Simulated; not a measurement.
HfV$_{2}$ (Fd-3m)

Theory: DFT PBE, scalar-relativistic, plane waves, PAW.

Plane waves to 420 eV, a k mesh through Γ of 8×8×8 on the computed 6-atom cell and Gaussian smearing (0.10 eV); no spin polarisation.

The structure is relaxed at this level of theory with its symmetry kept. Whether it is the stable form of this composition wasn't checked.

```
Hf V
1.0
     0.00000    3.65916    3.65916
     3.65916    0.00000    3.65916
     3.65916    3.65916    0.00000
Hf V
2 4
Direct
  0.50000 0.50000 0.50000
  0.75000 0.75000 0.75000
  0.12500 0.12500 0.12500
  0.62500 0.12500 0.12500
  0.12500 0.12500 0.62500
  0.12500 0.62500 0.12500
```

* Space group: Fd-3m (No. 227)
* Volume per atom: 16.33 Å³
* Formation energy from the elements' standard states (uncorrected): +0.037 eV/atom
* Kohn–Sham band gap: none (metal)
* Density of states at the Fermi level: 12.93 states/eV per cell
* Löwdin character within 0.5 eV of the Fermi level: V 3d 60 %, Hf 5d 28 %, unprojected 6 %
* Bulk modulus: 144 GPa
* Its pressure derivative: 4.0
* Bader charges (e): Hf (2 in the cell) 0.75, V (4 in the cell) -0.37

Spin-orbit coupling is left out, which matters for the bands of heavy elements. Spin polarisation was left out, and a magnetic state may lie lower.

A ferromagnetic start lost its moments in a first run, so spin was left out; other magnetic orders weren't tried.

Cost: 9 runs of about 3.3 core-minutes in all, on Intel Xeon Platinum 8559C (Emerald Rapids) (shared hosts).